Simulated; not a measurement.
Density of states of YIn (P4/mmm, a = 3.490 Å, b = 3.490 Å, c = 4.324 Å, α = 90.00°, β = 90.00°, γ = 90.00°), in states per eV and primitive cell, averaged over bins of 0.4 eV. Level of theory: DFT r2SCAN, scalar-relativistic, plane waves, PAW.

Plane waves to 500 eV, a k mesh through Γ of 12×12×10 on the computed 2-atom cell and Gaussian smearing (0.10 eV); no spin polarisation.

The cell is relaxed at this level. The states (both spins) are summed by tetrahedra on a 18×18×15 mesh at the self-consistent density. Energies are bin centres; the table starts no lower than −8 eV and ends at 6 eV, or lower where the solved bands end.

It is a metal at this level.

```tsv
E − E_F (eV)	total	Y 4d	In 5p	In 5s	Y 5s
-7.85	0.23	0.00	0.02	0.11	0.09
-7.45	0.33	0.01	0.05	0.16	0.10
-7.05	0.47	0.03	0.08	0.25	0.09
-6.65	0.58	0.07	0.12	0.31	0.07
-6.25	0.63	0.11	0.13	0.32	0.06
-5.85	0.78	0.18	0.13	0.40	0.04
-5.45	0.79	0.21	0.12	0.42	0.02
-5.05	0.46	0.14	0.08	0.22	0.01
-4.65	0.33	0.13	0.05	0.15	0.00
-4.25	0.22	0.08	0.05	0.07	0.01
-3.85	0.24	0.06	0.11	0.04	0.03
-3.45	0.35	0.07	0.18	0.03	0.04
-3.05	0.49	0.11	0.28	0.03	0.06
-2.65	0.78	0.20	0.44	0.04	0.07
-2.25	1.77	0.64	0.95	0.04	0.09
-1.85	1.28	0.53	0.64	0.04	0.04
-1.45	1.38	0.52	0.76	0.04	0.03
-1.05	1.33	0.62	0.62	0.04	0.02
-0.65	1.19	0.68	0.44	0.03	0.01
-0.25	1.06	0.75	0.24	0.03	0.01
0.15	1.20	0.86	0.23	0.05	0.04
0.55	2.11	1.56	0.36	0.08	0.07
0.95	1.40	0.94	0.27	0.07	0.08
1.35	1.00	0.69	0.19	0.04	0.04
```

The columns after the total are the main Löwdin projections on the occupied valence shells of the potentials; 1 other is left out. The rest of the total lies in those, in shells that are empty in the free atom, which aren't projected, and between the atoms.

Whether YIn exists in this form wasn't checked.

Run times: of two timed runs behind this, the shorter took 77 s of wall time and the longer 94 s, on one thread (processor not recorded). Of these: r2SCAN single point, 94 s. The program was a development build.
